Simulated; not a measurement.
# Calculated gradients around a point defect for ZnS with Se replacing S

Defect: Se replacing S, neutral cell, 54 atoms; a supercell of ZnS (zinc blende type, F-43m) built from an entry of the Crystallography Open Database (COD), with the ions relaxed around the defect (PBE).

Space group F-43m (No. 216); a = 16.2435 Å.

```
site  Wyckoff  site symmetry       x       y       z
 Zn1      16e            .3m  0.4137  0.0863  0.4137
 Zn3      24g           2.mm  0.7500  0.0834  0.7500
 Zn5      48h            ..m  0.7502  0.9167  0.5833
Zn14       4d           -43m  0.7500  0.7500  0.7500
Zn18      16e            .3m  0.0834  0.5834  0.9166
  Se       4a           -43m  0.5000  0.0000  0.5000
 S29      48h            ..m  0.6674  0.9998  0.6674
 S32      16e            .3m  0.8333  0.8333  0.6667
 S36      16e            .3m  0.1667  0.6667  0.8333
 S42      24f           2.mm  0.0000  0.6666  0.0000
```

One atom of each set is listed; the run and its k-mesh use a cell of 54 atoms with edges of 11.49, 11.49, 11.49 Å.

All values are calculated (DFT, PBE, plane waves and PAW (field gradients read without the response of the frozen cores, which leaves them typically 4 to 6 % off), scalar-relativistic, 420 eV cutoff, Γ-centred 3×3×3 k-points, Fermi–Dirac smearing 0.01 eV), not measured.

Conventions: |V_zz| ≥ |V_yy| ≥ |V_xx|, η = (V_xx − V_yy)/V_zz, C_Q = eQV_zz/h.

Moments used: Q(67Zn) = 122.0 mb; Q(33S) = -69.40 mb. A dash for C_Q marks nuclei without such a moment.

(1) List the sites by distance from the defect with their parameters.

Answers

(1) The run is not spin-polarised.

```json
{"site": "Se", "atoms alike": "1", "distance (Å)": "0.00", "V_zz (10²¹ V/m²)": "0.00", "η": "–", "C_Q (MHz)": "–"}
{"site": "Zn1", "atoms alike": "4", "distance (Å)": "2.43", "V_zz (10²¹ V/m²)": "0.51", "η": "0.00", "C_Q (MHz)": "1.52"}
{"site": "S29", "atoms alike": "12", "distance (Å)": "3.85", "V_zz (10²¹ V/m²)": "-0.62", "η": "0.56", "C_Q (MHz)": "1.04"}
{"site": "Zn5", "atoms alike": "12", "distance (Å)": "4.49", "V_zz (10²¹ V/m²)": "0.086", "η": "0.18", "C_Q (MHz)": "0.254"}
{"site": "S42", "atoms alike": "6", "distance (Å)": "5.42", "V_zz (10²¹ V/m²)": "0.005", "η": "0.05", "C_Q (MHz)": "-0.009"}
{"site": "Zn3", "atoms alike": "6", "distance (Å)": "5.90", "V_zz (10²¹ V/m²)": "0.24", "η": "0.34", "C_Q (MHz)": "0.715"}
{"site": "S32", "atoms alike": "4", "distance (Å)": "6.63", "V_zz (10²¹ V/m²)": "0.063", "η": "0.00", "C_Q (MHz)": "-0.105"}
{"site": "S36", "atoms alike": "4", "distance (Å)": "6.63", "V_zz (10²¹ V/m²)": "0.079", "η": "0.00", "C_Q (MHz)": "-0.132"}
{"site": "Zn18", "atoms alike": "4", "distance (Å)": "7.03", "V_zz (10²¹ V/m²)": "-0.015", "η": "0.00", "C_Q (MHz)": "-0.043"}
{"site": "Zn14", "atoms alike": "1", "distance (Å)": "7.03", "V_zz (10²¹ V/m²)": "0.00", "η": "–", "C_Q (MHz)": "0"}
```

In the pure host every site is cubic and has no gradient, so all of these come from the defect and its images; values under about 0.05 can also be noise of the relaxation.

The impurity has 4 Zn at 2.43 Å.

The defect repeats with the cell of 54 atoms, so it feels its images. Zn3, S32, S36, Zn18 and Zn14 lie about as near to a second image as to the first, so V_zz and η there (zeros too) aren't those beside a lone defect. The relaxation keeps the site symmetry -43m of the start, so the impurity can't leave its site; a start off the site could end lower.

The run behind this (54 atoms in its input) took 4.4 min (wall time) on 4 threads of Intel Xeon Platinum 8259CL (Skylake/Cascade Lake), with a peak memory of 6.4 GiB. The command was `dft run input.yaml --threads 4 --pin off --max-ram 8192MiB --backend cpu --events-out ev --progress --plain --runs-dir out`. The machine was shared with other jobs. The program was a development build.
